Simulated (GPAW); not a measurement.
## Sn: equation of state with PBE

The system is Sn.

```
CELL_PARAMETERS angstrom
4.57264 0.00000 0.00000
2.28632 3.96002 0.00000
2.28632 1.32001 3.73354
ATOMIC_POSITIONS crystal
Sn 0.75000 0.75000 0.75000
Sn 0.50000 0.50000 0.50000
```

This isn't the form of Sn at room conditions, which is tetragonal (white tin).

```json
{
 "Program": "GPAW 26.7.0",
 "Task": "equation of state",
 "Functional": "PBE",
 "Potentials or basis": "GPAW PAW data sets (gpaw-data 1.2.1)",
 "Basis": "lcao:dzp",
 "Grid spacing": "0.18 Å",
 "k mesh": "6 × 6 × 6",
 "Occupations": "fermi-dirac, width 0.05 eV",
 "Spin": "no spin polarisation",
 "Maxiter": "150",
 "Eos scales": "[0.94, 0.96, 0.98, 1.0, 1.02, 1.04, 1.06]"
}
```

| Quantity | Value |
| --- | --- |
| Equilibrium volume | 36.85 Å³/atom (rough: see the caveat) |
| Bulk modulus | 36 GPa (rough) |

Energy against volume, from the lowest point:
| volume (Å³/atom) | energy (meV/atom) |
| --- | --- |
| 31.775 | 102.90 |
| 32.451 | 73.21 |
| 33.127 | 49.30 |
| 33.803 | 30.55 |
| 34.479 | 16.36 |
| 35.155 | 6.30 |
| 35.831 | 0.00 |

Run time: 100 s on 1 thread of Arm Neoverse V2 (shared host), peak memory 0.22 GiB.

Caveat: the minimum lies near or beyond the end of the volumes run; the basis of atomic orbitals isn't converged, which shifts pressures, moduli and gaps.
